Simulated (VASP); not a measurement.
Runs of VASP 6.6.1 on MgO2. It takes space group Pa-3 (No. 205, cubic). Conventional cell: a = 4.829 Å, b = 4.829 Å, c = 4.829 Å, α = 90.00°, β = 90.00°, γ = 90.00°. Mg (site symmetry -3) is surrounded by 6 O at 2.07 Å. O (site symmetry 3) is surrounded by 1 O at 1.50 Å. The cell is a database's computed one.

```csv
task,level,potentials or basis,cell,cutoff (eV),smearing,gap on the mesh (eV),pressure (GPa),relaxed volume (Å³/atom),largest force (eV/Å)
band structure,PBE,"VASP PAW PBE potentials, release 64 (Mg_pv, O)",as given,520,fermi-dirac 0.05 eV,3.95,-,-,-
single point,PBE,"VASP PAW PBE potentials, release 64 (Mg, O)",as given,520,gaussian 0.015 eV,3.95,5.3,-,0.09
relaxation of cell and atoms,PBE,"VASP PAW PBE potentials, release 64 (Mg, O)",relaxed,580,fermi-dirac 0.05 eV,3.81,0.0,(a),-
relaxation of cell and atoms,PBE,"VASP PAW PBE potentials, release 64 (Mg_GW, O_GW)",relaxed,630,fermi-dirac 0.05 eV,3.84,0.0,9.71,-
band structure,SCAN,"VASP PAW PBE potentials, release 64 (Mg, O)",as given,520,fermi-dirac 0.05 eV,(c),-0.9,-,0.17
single point,PBE,"VASP PAW PBE potentials, release 64 (Mg, O)",as given,520,gaussian 0.012 eV,3.95,5.3,-,0.09
relaxation of cell and atoms,PBE,"VASP PAW PBE potentials, release 64 (Mg_pv, O)",relaxed,600,fermi-dirac 0.05 eV,3.81,0.0,(b),-
band structure,r2SCAN,"VASP PAW PBE potentials, release 64 (Mg, O)",as given,520,fermi-dirac 0.05 eV,4.61,-0.2,-,0.05
```

Alike in all rows: no spin polarisation; k mesh 6 × 6 × 6.

Task: Estimate the missing entries.

Result: (a) 9.73; (b) 9.75; (c) 4.62.

Caveats: the PAW data sets were made with another functional, which shifts forces and pressure a little (some runs).

A k mesh can miss the band edges.

The runs don't all hold the same shells in valence.

Wall-clock times with 12 atoms in the input: PBE single point (2 runs), 50 s to 1.7 min each; PBE band structure, 3.9 min; SCAN band structure, 8.5 min; PBE cell relaxation (3 runs), 4.9 to 9.8 min each; r2SCAN band structure, 9.9 min. They ran on one MPI rank of Intel Xeon Platinum 8259CL (Skylake/Cascade Lake) or Intel Xeon Platinum 8488C (Sapphire Rapids). Launch command: `mpirun -np 1 vasp_std > vasp.out`. The times give a sense of scale, and aren't a controlled comparison. The hosts were shared with other jobs, which can slow a run.
